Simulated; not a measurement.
**A point defect in AlP**

Computed with DFT PBE, scalar-relativistic, plane waves, PAW. (420 eV cutoff, 2×2×2 k-mesh, shifted by half a step, Gaussian smearing of 0.01 eV, collinear spin in charge 0, +2 alone)

Host crystal, relaxed:

```
Al P
1.0
     3.88762    0.00000    0.00000
    -1.94381    3.36678    0.00000
     0.00000    0.00000    6.38084
Al P
2 2
Direct
  0.33333 0.66667 0.00005
  0.66667 0.33333 0.50005
  0.33333 0.66667 0.37495
  0.66667 0.33333 0.87495
```

Supercell of 48 atoms, rows in host cell vectors: -2 0 -1; 2 2 -1; 0 -2 -1. Atoms relax at the host's cell, keeping the symmetry that the supercell leaves at the site. The cell is small, so energies carry finite-size errors of tenths of an eV. The host's Kohn–Sham gap is 1.96 eV. Atoms are taken from and returned to the elements' standard states. Charged cells are corrected for image charges with the computed static dielectric tensor (mean 10.5) and aligned with the host's potential at far atoms (alignment terms reach 0.31 eV; the program doubts the alignment in some charges, where it is up to 0.18 eV). No band-filling term is added, and the Fermi level counts from the host's valence band top.

The defect is an interstitial at (0.000, 0.000, 0.179) of the host cell.

| charge | E_f at the valence band top (eV) | over the neutral state (eV) | moment (μB) | largest move (Å) | atoms near the site |
| --- | --- | --- | --- | --- | --- |
| +3 | 2.57 | -1.70 | 0.00 | 0.42 | 3 P at 2.31 Å, 3 Al at 2.84 Å, 3 Al at 2.94 Å |
| +2 | 2.51 | -1.76 | 1.00 | 0.68 | 3 P at 2.33 Å, 3 Al at 2.78 Å, 3 Al at 2.94 Å |
| +1 | 2.66 | -1.62 | 0.00 | 1.15 | 3 P at 2.38 Å, 3 Al at 2.53 Å |
| 0 | 4.27 | 0.00 | 3.00 | 0.14 | 3 Al at 2.56 Å, 3 P at 2.62 Å, 3 Al at 2.95 Å |

Among the charges computed the stable one is +2 at the valence band top, changing to +1 at 0.14 eV, changing to 0 at 1.62 eV. Without the alignment that the program doubts, the level (+2/+1) would lie at -0.04 eV, outside the gap, so these runs don't decide whether the defect changes charge there. Other sites of the defect weren't tried.

**Question.** Which element is it? Judge by the nearest distance in charge 0 and covalent radii.
A. B
B. N
C. O
D. P
E. Rb

**Answer.** D. The nearest neighbour is Al at 2.56 Å, and the summed covalent radii with Al are 2.05 Å for B, 1.92 Å for N, 1.87 Å for O, 2.28 Å for P, 3.41 Å for Rb, so P fits best. Bonds can miss such sums by a tenth of an ångström or more.

Run times: 7 of the runs behind this needed 1.9 s to 3.2 min of wall time each (median 85 s), on 1 to 4 threads of Arm Neoverse V2 or Intel Xeon 6975P-C (Granite Rapids), where recorded. For example: PBE single point (48 atoms), 4.6 s on 4 threads; PBE relaxation (4 runs, 49 atoms), 85 s to 3.2 min each on 4 threads. Launch command of the longest: `dft run input.yaml --threads 4 --pin off --max-ram 6144MiB --backend cpu --events-out ev --progress --plain --runs-dir out`. This isn't a like-for-like benchmark. Some machines were shared, and the program was a development build.
